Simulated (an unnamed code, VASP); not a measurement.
Two plane-wave programs on V2H

Contents of INCAR:

```
PREC     = Accurate       # precision mode
ENCUT    = 520            # plane-wave cutoff, eV
EDIFF    = 1E-6           # SCF threshold, eV
ISMEAR   = 0              # smearing method
SIGMA    = 0.1            # smearing width, eV
LREAL    = False          # projectors in reciprocal space
LASPH    = True           # aspherical terms in the spheres
NELM     = 150            # most SCF steps
ALGO     = Normal         # electronic algorithm
ISIF     = 2              # what is computed and relaxed
LWAVE    = False          # write WAVECAR
LCHARG   = False          # write CHGCAR
ISPIN    = 2              # spin polarisation
MAGMOM   = 2 2 0          # initial moments
LORBIT   = 11             # projections on sites
LMAXMIX  = 4              # l up to which the mixer works
GGA      = PE             # functional
NBANDS   = 24             # bands
```

File KPOINTS:

```
regular mesh
0
Gamma
  8 8 4
```

POSCAR

```
V2H
1.0
    2.2300000000     -1.5000000000      0.0000000000
    2.2300000000      1.5000000000      0.0000000000
   -0.4274700000      0.0000000000      4.4394700000
V H
2 1
Direct
    0.7500000000      0.7500000000      0.7500000000
    0.2500000000      0.2500000000      0.2500000000
    0.5000000000      0.5000000000      0.0000000000
```

Input for the unnamed code:

```yaml
crystal:
  lattice:
    - [2.23, -1.5, 0.0]
    - [2.23, 1.5, 0.0]
    - [-0.42747, 0.0, 4.43947]
  atoms:
    - { symbol: V, position: [0.75, 0.75, 0.75], spin: 2.0 }
    - { symbol: V, position: [0.25, 0.25, 0.25], spin: 2.0 }
    - { symbol: H, position: [0.5, 0.5, 0.0] }
basis:
  ecutwfc: 420
kpoints:
  mp_grid: { grid: [8, 8, 4] }
hamiltonian:
  xc: pbe
scf:
  occupations: { method: gaussian, width: 0.1 }
  lower_state_search: "off"
output:
  forces: true
  stress: true
  eigenvalues: true
  populations: true
magnetization:
  spin_polarized: true
```

Alike in both runs: task single point; functional PBE; k mesh 8 × 8 × 4; occupations gaussian, width 0.1 eV; collinear spin.

|  | VASP | unnamed code |
| --- | --- | --- |
| version | VASP 6.6.1 | unnamed code |
| potentials or method | VASP PAW PBE potentials, release 64 (V_sv, H) | scalar-relativistic, plane waves, PAW |
| plane-wave cutoff (eV) | 520 | 420 |
| valence electrons in the cell | 27 | 27 |

The unnamed code gave:

- gap on the k mesh at the Fermi level (eV): none
- pressure (GPa): -1.8
- largest component of the traceless stress (GPa): 8.23
- rms of the force components (eV/Å): 0.888
- net moment per atom (μB): 0.00

Q: Estimate VASP's values.

A: gap on the k mesh at the Fermi level (eV): none; pressure (GPa): -1.5; largest component of the traceless stress (GPa): 8.41; rms of the force components (eV/Å): 0.899; net moment per atom (μB): 0.00.

Atom by atom the forces differ by 0.011 eV/Å (rms over components). A gap of «none» marks a metal or a gap that the smearing closes. The unnamed code warned: «seeded_moment_not_kept».

Caveats: the cell's inner coordinates are idealised or old, which leaves forces on the atoms.

How long it took:

- unnamed code: 10 s of wall time on 1 thread of an Arm Neoverse V2, started by `dft run input.yaml --threads 1 --pin off --max-ram 2560MiB --backend cpu --events-out ev --progress --plain --runs-dir out`.

Each time is that of a single run on a host shared with other jobs, which can slow it. A run may also have computed things that aren't shown. The unnamed code was a development build.
